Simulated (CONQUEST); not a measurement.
Crystal: TaS2.

```
Ta S
1.0
     3.35000    0.00000    0.00000
     0.00000    5.80237    0.00000
     0.00000    0.00000    5.86000
Ta S
2 4
Direct
  0.00000 0.00000 0.00000
  0.50000 0.50000 0.00000
  0.00000 0.33333 0.25000
  0.50000 0.83333 0.25000
  0.00000 0.66667 0.75000
  0.50000 0.16667 0.75000
```

- Program: CONQUEST 1.3
- Task: single point
- Functional: PBE
- Potentials or basis: PseudoDojo NC PBE, DZP, grid cutoff 120 Ha
- k mesh: 8 × 5 × 5
- Occupations: fermi-dirac, width 0.05 eV
- Spin: no spin polarisation

On this cell: pressure 10.0 GPa; largest force 1.420 eV/Å; band gap on the k mesh none (metal or under the smearing width).

The same run follows on a disturbed copy (atoms moved at random, drawn with an rms of 0.05 Å):

```xyz
6
Lattice="3.3500 0.0000 0.0000 0.0000 5.8024 0.0000 0.0000 0.0000 5.8600" Properties=species:S:1:pos:R:3 pbc="T T T"
Ta    1.6691    2.9131    5.8476
Ta    3.3441    0.0120    5.8476
S     1.6722    4.8334    1.4736
S     3.3472    1.9323    1.4736
S     0.0073    3.8431    4.4195
S     1.6823    0.9419    4.4195
```

Q: What does the disturbed cell give?

A: The energy (extrapolated to zero smearing) moves by +14.0 meV/atom; pressure 10.9 GPa; largest force 2.022 eV/Å; band gap on the k mesh none (metal or under the smearing width).

Forces in eV/Å, atoms in the order of the input:
```
Ta   0.115 -0.320  0.790
Ta   0.115 -0.320  0.790
S    0.006  0.031  1.211
S    0.006  0.031  1.211
S   -0.120  0.292 -1.997
S   -0.120  0.292 -1.997
```

Stress tensor (GPa, compression positive):
```
 9.85 -0.25  0.51
-0.25  8.86 -0.93
 0.51 -0.93 14.14
```

Caveats: the box holds several primitive cells, so bands are folded and the points are those of the box's own zone; the basis of atomic orbitals isn't converged, which shifts pressures, moduli and gaps; this functional lacks dispersion, which binds the layers, so the pressure and a relaxed spacing across them are unreliable (some runs); forces of over 1 eV/Å show positions far from the minimum, so gaps and moduli don't describe the material at rest (some runs).

Of two timed runs behind this (PBE single point), the shorter needed 67 s of wall time and the longer 85 s, on one thread of AMD EPYC 9R45 (Zen 5) or Intel Xeon Platinum 8559C (Emerald Rapids). Launch command: `Conquest`. The hosts were shared with other jobs, which can slow a run.
